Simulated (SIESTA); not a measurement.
Crystal: Cu.

```xyz
1
Lattice="0.0000 1.8075 1.8075 1.8075 0.0000 1.8075 1.8075 1.8075 0.0000" Properties=species:S:1:pos:R:3 pbc="T T T"
Cu    0.0000    0.0000    0.0000
```

Base run:

| Property | Result |
| --- | --- |
| Program | SIESTA 5.4.2 |
| Functional | vdW-DF2 |
| Potentials or basis | PseudoDojo 0.4 standard (PBE files) |
| Basis | DZP (energy shift 0.002 Ry) |
| Grid cutoff | 800 Ry |
| Energy shift | 0.002 Ry |
| k mesh | 13 × 13 × 13 |
| Occupations | fermi-dirac, width 0.05 eV |
| Spin | no spin polarisation |

Its results: band gap on the k mesh none (metal or under the smearing width); pressure 13.3 GPa.

Problem. The run is repeated on the same cell with these changes: functional from vdW-DF2 to revPBE. What comes out?

Solution. Band gap on the k mesh none (metal or under the smearing width); pressure 5.0 GPa.

Caveats: semicore shells carry a single zeta, which can move pressures by several GPa and volumes by a few percent; the potentials were made for another functional, which shifts forces and pressure; the basis of atomic orbitals isn't converged, which shifts pressures, moduli and gaps; the run breaks the cell's symmetry a little (some runs).

Not every run made on this cell is shown here.

Wall-clock times: revPBE band structure, 20 s; vdW-DF2 band structure, 29 s. They ran on one thread of Arm Neoverse V2. The times give a sense of scale, and aren't a controlled comparison. The hosts were shared with other jobs, which can slow a run.
